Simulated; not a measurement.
# TlBi2 (P6/mmm): equation of state

The task here is to estimate one member of a computed series from the others.

Computed with an electronic-structure code (DFT PBE, scalar-relativistic, plane waves, PAW, unless a step's input says otherwise).

### The starting structure

The structure is hexagonal, space group P6/mmm (No. 191). Conventional cell: a = 5.759 Å, b = 5.759 Å, c = 3.392 Å, α = 90.00°, β = 90.00°, γ = 120.00°. Around Tl (site symmetry 6/mmm) lie 2 Tl at 3.39 Å and 12 Bi at 3.73 Å. Bi (site symmetry -6m2) has 5 Bi at 3.32 to 3.39 Å and 6 Tl at 3.73 Å as nearest neighbours.

As a file:

```cif
data_structure
_symmetry_space_group_name_H-M 'P6/mmm'
_symmetry_Int_Tables_number 191
_cell_length_a 5.7586
_cell_length_b 5.7586
_cell_length_c 3.3917
_cell_angle_alpha 90.000
_cell_angle_beta 90.000
_cell_angle_gamma 120.000
_cell_volume 97.40
loop_
_atom_site_label
_atom_site_type_symbol
_atom_site_symmetry_multiplicity
_atom_site_Wyckoff_symbol
_atom_site_fract_x
_atom_site_fract_y
_atom_site_fract_z
_atom_site_occupancy
Tl1 Tl 1 a 0.00000 0.00000 0.00000 1
Bi1 Bi 2 d 0.66667 0.33333 0.50000 1
```

An earlier run at PBE left this cell at 32.468 Å³/atom and 0.00 GPa (8×8×12 mesh).

Volume factors to run: 0.980, 1.020, 0.960, 1.040.

The first run:

input.yaml

```yaml
crystal:
  lattice:
    - [5.719908778, 0.0, 0.0]
    - [-2.859954389, 4.9535863091, 0.0]
    - [0.0, 0.0, 3.368898359]
  atoms:
    - { symbol: Tl, position: [0.0, 0.0, 0.0] }
    - { symbol: Bi, position: [0.6666666667, 0.3333333333, 0.5] }
    - { symbol: Bi, position: [0.3333333333, 0.6666666667, 0.5] }
basis:
  ecutwfc: 420
  ecutrho_ratio: 4
kpoints:
  mp_grid: { grid: [8, 8, 12] }
hamiltonian:
  xc: pbe
scf:
  occupations: { method: gaussian, width: 0.05 }
output:
  forces: true
  stress: true
  eigenvalues: true
relax:
  f_tol: 0.01
  max_steps: 40
  cell: { stress_tol: 0.1, fix: [volume] }
```

Launch:

```
$ dft run input.yaml --threads 2 --pin off --max-ram 5120MiB --backend cpu --events-out ev --progress --plain --runs-dir out
```

Steps of the session up to this table: At 0.980 of the relaxed volume; At 1.020 of the relaxed volume; At 0.960 of the relaxed volume; Scaling the volume by 1.040.

One of the session's tables, all rows but one given; the rest of the session is left out.

It belongs to the step «The fit». 

| volume (Å³/atom) | energy (meV/atom) | pressure (GPa) |
| --- | --- | --- |
| 31.169 | 6.89 | 1.80 |
| 31.818 | 1.62 | 0.84 |
| 32.468 | 0.00 | 0.00 |
| 33.117 | ? | ? |
| 33.766 | 5.98 | -1.39 |

Q: Estimate the row for volume (Å³/atom) = 33.117 from the others.

Worked estimate for «energy (meV/atom)». A straight line through the neighbours (32.468, 0.00) and (33.766, 5.98) gives 0.00 + (5.98 − 0.00) × (33.117 − 32.468) / (33.766 − 32.468) = 2.99; a parabola fitted to 3 rows on both sides gives 1.45.

As computed: energy (meV/atom): 1.57; pressure (GPa): -0.74. In «energy (meV/atom)» the line misses by +1.42 and the parabola by -0.12.

Wall-clock times with 3 atoms in the input, where recorded: PBE fixed-volume relaxation (4 runs), 30 to 37 s each; PBE single point, 84 s. They ran on 2 threads of Intel Xeon at 2.5 GHz (Skylake/Cascade Lake). Each time covers all that its run computed. The hosts were shared with other jobs. The program was a development build.
